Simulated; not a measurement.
Theory: DFT PBE, scalar-relativistic, plane waves, PAW, and for the lanthanide a 4f-in-core norm-conserving potential. Settings: cutoff 690 eV, Γ-centred meshes spaced at most about 0.3 Å⁻¹, and about 0.25 Å⁻¹ or finer for metals (2π included), Gaussian smearing. No spin polarisation.

These are static total energies at zero pressure.

Compare these two cells of Sm2C3, each relaxed at this level.

1.

```xyz
20
Lattice="-4.2263 4.2263 4.2263 4.2263 -4.2263 4.2263 4.2263 4.2263 -4.2263" Properties=species:S:1:pos:R:3 pbc="T T T"
Sm   -0.4315    3.7947    0.4315
Sm    0.4315   -0.4315    3.7947
Sm    3.7947    0.4315   -0.4315
Sm    1.6816    5.9079   -1.6816
Sm    0.4315    0.4315    0.4315
Sm   -1.6816    1.6816    5.9079
Sm    2.5447    2.5447    2.5447
Sm    5.9079   -1.6816    1.6816
C     2.1131    3.8355    0.0000
C     0.0000    6.3394    0.3907
C     2.1131    2.5039    0.0000
C     0.0000    2.1131    2.5039
C     6.3394    1.7224    0.0000
C     0.0000    6.3394    1.7224
C     6.3394    0.3907    0.0000
C     1.7224    0.0000    6.3394
C     0.3907    0.0000    6.3394
C     3.8355    0.0000    2.1131
C     0.0000    2.1131    3.8355
C     2.5039    0.0000    2.1131
```

2.

```xyz
5
Lattice="3.4139 0.0000 0.0000 0.0000 3.4139 0.0000 0.0000 0.0000 8.1896" Properties=species:S:1:pos:R:3 pbc="T T T"
Sm    0.0000    0.0000    6.2729
Sm    0.0000    0.0000    1.9167
C     1.7070    1.7070    5.4249
C     1.7070    1.7070    2.7647
C     1.7070    1.7070    4.0948
```

**Question.** Which form is favoured at zero pressure, and by what margin per atom?

**Answer.** Cell 1 is lower, by 0.30 eV/atom. Cell 1 has space group I-43d (No. 220), 15.1 Å³/atom and no gap on its mesh; cell 2 has space group P4/mmm (No. 123), 19.1 Å³/atom and no gap. Counting C atoms around Sm (those within 1.25 times the shortest such distance or 1.15 times the sum of covalent radii, 1.27 where that leaves under three), cell 1 has Sm 9 and cell 2 has Sm 4. Cell 1 holds C–C pairs (shortest 1.33 Å); cell 2 holds C–C units of three or more atoms (shortest 1.33 Å). The denser one is the lower, and pressure would at first widen the difference. Origin: cell 1, reached from a Materials Project cell; cell 2, invented.

Cells relaxed within their symmetry can be saddle points.

The lanthanide is trivalent by construction, without f bands, f moments or other valences.
